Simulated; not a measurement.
Crystal: Ta2O5.

```
CELL_PARAMETERS angstrom
3.84141 0.00000 0.00000
0.00000 3.86272 0.00000
-1.81894 0.00000 6.52896
ATOMIC_POSITIONS crystal
Ta 0.35047 0.00000 0.20869
Ta 0.64953 0.00000 0.79131
O 0.50000 0.00000 0.50000
O 0.81024 0.00000 0.12938
O 0.18976 0.00000 0.87062
O 0.33788 0.50000 0.20167
O 0.66212 0.50000 0.79833
```

The cell comes from a database or a generator and needn't be the stable form of this composition.

| Property | Result |
| --- | --- |
| Program | unnamed code |
| Task | relaxation of cell and atoms |
| Functional | BLYP |
| Dispersion | D3(BJ) |
| Potentials or basis | built-in PAW |
| Cutoff | 420 eV (not typed: the program's choice for these potentials) |
| k mesh | 7 × 7 × 4 |
| Occupations | fermi-dirac, width 0.05 eV |
| Spin | no spin polarisation |

At the start: volume 13.84 Å³/atom.

Problem. Where does the relaxation end?

Solution. It ends after 9 steps and the volume is 14.09 Å³/atom (+1.8 %); space group Cmmm (No. 65, to 0.05 Å).

The path:
```
step  energy change (eV)  largest force (eV/Å)  volume (Å³)
   1              0.0000                0.1184        96.88
   2             -0.0126                0.0362        98.80
   3             -0.0144                0.0305        98.57
   4             -0.0149                0.0887        98.54
   5             -0.0152                0.0202        98.50
   6             -0.0150                0.0011        98.55
   7             -0.0237                0.0016        98.55
   8             -0.0235                0.0008        98.61
   9             -0.0238                0.0008        98.61
```

Final structure:
```yaml
crystal:
  lattice:
    - [3.85502, 0.00000, -0.02518]
    - [0.00000, 3.88476, 0.00000]
    - [-1.86819, 0.00000, 6.59703]
  atoms:
    - { symbol: Ta, position: [0.35438, 0.00000, 0.20982] }
    - { symbol: Ta, position: [0.64562, 0.00000, 0.79018] }
    - { symbol: O, position: [0.50000, 0.00000, 0.50000] }
    - { symbol: O, position: [0.81452, 0.00000, 0.13031] }
    - { symbol: O, position: [0.18548, 0.00000, 0.86969] }
    - { symbol: O, position: [0.34981, 0.50000, 0.20330] }
    - { symbol: O, position: [0.65019, 0.50000, 0.79670] }
```

Caveat: the plane-wave basis is chosen anew once the cell has moved, so the energies of steps on either side of that aren't comparable; the pressure holds a Pulay correction of +0.7 GPa for the finite cutoff; the PAW data sets come from PBE, with cores solved anew for the run's functional, which leaves a small shift of forces and pressure.

Cost: a run of the BLYP+D3(BJ) cell relaxation behind this (7 atoms in its input) took 27 s of wall time on 4 threads of Arm Neoverse V2, with a peak memory of 0.5 GiB. The command was `dft run input.yaml --threads 4 --pin off --max-ram 11264MiB --backend cpu --events-out ev --progress --plain --runs-dir out`. The host was shared with other jobs. The program was a development build.
